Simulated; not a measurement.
LiAg: pressure against volume per atom

All results are calculated. Periodic Kohn-Sham DFT of a crystal at fixed atoms; pressure and stress are positive in compression; the energy is the free energy less that of spherical unpolarised free atoms; site moments are those in the method's own spheres, positive along +z.

Cell of the first row (space group Pm-3m, No. 221):
```
cell vectors (Å)
   3.0595     0.0000     0.0000
   0.0000     3.0595     0.0000
   0.0000     0.0000     3.0595
atoms (fractions of the cell vectors)
Li  0.50000  0.50000  0.50000
Ag  0.00000  0.00000  0.00000
```

Settings of every row: method frozen-core PAW; functional LDA; relativity scalar; k mesh 12x12x12; filling fermi-dirac; smearing width 0.05 eV; wave cutoff 420 eV; paw set soft_2.

Atom start moment: 0 on all atoms.

Limits: PAW files made with PBE; the cell comes from a prototype or a list of computed structures and needn't be the stable phase.

| row | volume per atom (Å³) | pressure (GPa) |
| --- | --- | --- |
| 1 | 14.32 | -0.899 |
| 2 | 14.921 | ? |
| 3 | 15.226 | -3.752 |
| 4 | 15.53 | -4.491 |
| 5 | 16.139 | -5.712 |

Question: what pressure should row 2 give?

Worked fit of pressure. Take u = (V_r/V)^(2/3) − 1 with V_r = 15.378 Å³ an atom, which is twice the finite (Eulerian) strain; such expansions in the strain, on which the Birch-Murnaghan equation of state is built, carry the rest volume and the bulk modulus. The shown rows have u = 0.04867, 0.00664, -0.00654, -0.03169. Least squares give pressure = −4.1335 + 56.364 × u + 207.29 × u² GPa; a straight line predicts inner rows, each left out in turn, worse (root mean square 0.21 against 0.0044 GPa). The rows lie off it by 0.000, -0.002, 0.002, 0.000. The withheld row has u = 0.02032, so the fit gives −4.1335 + 56.364 × (0.02032) + 207.29 × (0.02032)² = -2.903 GPa.

The calculation gave -2.912 GPa. The fit lies 0.009 GPa (0.19 % of the column's range) above it; its largest miss of a shown row is 0.002 GPa.

Timing: 5 timed runs behind this (inputs of 2 atoms) needed 3.1 to 13 s of wall time each (median 3.3 s), on one thread (processor not recorded). The program was a development build.
